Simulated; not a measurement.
# Magnetic orders of TiBe$_{2}$

These are results of DFT PBE, scalar-relativistic, plane waves, PAW, not measurements.

```yaml
crystal:
  lattice:
    - [0.00000, 3.21886, 3.21886]
    - [3.21886, 0.00000, 3.21886]
    - [3.21886, 3.21886, 0.00000]
  atoms:
    - { symbol: Ti, position: [0.25000, 0.25000, 0.25000] }
    - { symbol: Ti, position: [0.00000, 0.00000, 0.00000] }
    - { symbol: Be, position: [0.62500, 0.12500, 0.62500] }
    - { symbol: Be, position: [0.62500, 0.62500, 0.12500] }
    - { symbol: Be, position: [0.12500, 0.62500, 0.62500] }
    - { symbol: Be, position: [0.62500, 0.62500, 0.62500] }
```

```
plane-wave cutoff                               : 420 eV
Γ-centred k-mesh                                : 10×10×10
occupation rule                                 : Gaussian smearing, 0.1 eV
list of starting moments (μB, in atom order)    : 1 1 0 0 0 0
check for lower electronic states after the SCF : off
```

All runs keep this geometry, which isn't relaxed for the lowest state (largest force there 0.000 eV/Å, pressure -0.5 GPa) and needn't be a stable compound; relaxing each order can shift differences of a few meV. Signs run over the atoms with starting moments. The large starts are 2.5 2.5 0 0 0 0 μB. The small starts are 0.5 0.5 0 0 0 0 μB. Site moments are spin moments in atom-centred spheres that scale with the neighbour distance. The states are those that the runs reached from these starts; a lower one can exist.

Problem. Starts tried: no spin; ferromagnetic; large parallel starting moments; antiferromagnetic in the cell, signs +-; small parallel starting moments. Which state comes out lowest, and what are the moments?

Solution. The lowest state is ferromagnetic, reached from the start “ferromagnetic” and the start “large parallel starting moments” and the start “small parallel starting moments”, with site moments (μB) Ti +0.77 (×2).

```csv
start,ends,energy above lowest (meV/atom),site moments (μB),gap on mesh (eV),P (GPa)
no spin,non-magnetic,28.9,none over 0.05,metal,-1.1
ferromagnetic,ferromagnetic,0.00,Ti +0.77 (×2),metal,-0.5
large parallel starting moments,ferromagnetic,0.00,Ti +0.77 (×2),metal,-0.5
"antiferromagnetic in the cell, signs +-",non-magnetic,28.9,none over 0.05,metal,-1.1
small parallel starting moments,ferromagnetic,0.00,Ti +0.77 (×2),metal,-0.5
```

Cost: 5 runs of about 0.67 core-minutes in all, on Intel Xeon 6975P-C (Granite Rapids) (shared hosts).